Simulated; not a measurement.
Theory: DFT PBE, scalar-relativistic, plane waves, PAW. Settings: cutoff 420 eV, Γ-centred meshes spaced at most about 0.3 Å⁻¹ (2π included), Gaussian smearing. No spin polarisation.

Temperature and zero-point effects are left out.

Two relaxed structures of MgO:

A.

```xyz
4
Lattice="3.3151 0.0000 0.0000 -1.6575 2.8709 0.0000 0.0000 0.0000 5.1181" Properties=species:S:1:pos:R:3 pbc="T T T"
Mg    0.0000    1.9140    0.0316
Mg    1.6575    0.9570    2.5907
O     0.0000    1.9140    2.0391
O     1.6575    0.9570    4.5982
```

B.

```xyz
8
Lattice="2.9820 0.0000 0.0000 -1.4910 2.5825 0.0000 0.0000 0.0000 10.0777" Properties=species:S:1:pos:R:3 pbc="T T T"
Mg    1.4910    0.8608    8.8488
Mg    0.0000    1.7217    1.2289
Mg    0.0000    1.7217    3.8099
Mg    1.4910    0.8608    6.2678
O     0.0000    0.0000    0.0000
O     0.0000    0.0000    5.0389
O     1.4910    0.8608    2.5194
O     0.0000    1.7217    7.5583
```

Task: Which is lower in energy, and by how much?

Result: A is lower, by 8 meV/atom. A has the wurtzite type, space group P6_3mc (No. 186), 12.2 Å³/atom and a gap of 3.41 eV on its mesh; B has space group P6_3/mmc (No. 194), 9.7 Å³/atom and a gap of 4.17 eV. Counting O atoms around Mg (those within 1.25 times the shortest such distance or 1.15 times the sum of covalent radii), A has Mg 4 and B has Mg 6. The lower one is the more open, so pressure narrows the difference. Origin: A, reached from a Materials Project cell, among other starts; B, invented. The lowest form computed isn't among them: it has the rock salt type, space group Fm-3m (No. 225), 9.6 Å³/atom, is reached from a Materials Project cell and lies 68 meV/atom below the best shown. Checks on B: no imaginary mode on a 3×3×1 q mesh.

Kohn–Sham gaps at this level usually fall short of measured ones. Some structure types and database cells were kept out of the candidates from the start, so a known form may be missing.

The near-tie between A and B probably reflects two different ways of losing the electrostatic advantage of rock salt. A gives up sixfold coordination for shorter, fewer bonds in an open tetrahedral network. B keeps Mg octahedral, but its oxygen layers alternate between cubic and hexagonal stacking. At each hexagonal layer the octahedra share faces, bringing Mg ions closer together across a poorly screened contact. Rock salt has only edge-sharing octahedra and avoids both penalties, in line with its being the known ground state of this strongly ionic oxide.

Compression should favour B over A, but it gives B no evident route to becoming the ground state, since rock salt is both lower in energy and slightly denser. The absence of imaginary modes on the sampled mesh suggests that B is a local minimum, not that it is thermodynamically stable. The 8 meV/atom separating A from B is small enough that another exchange-correlation functional could reverse their order.
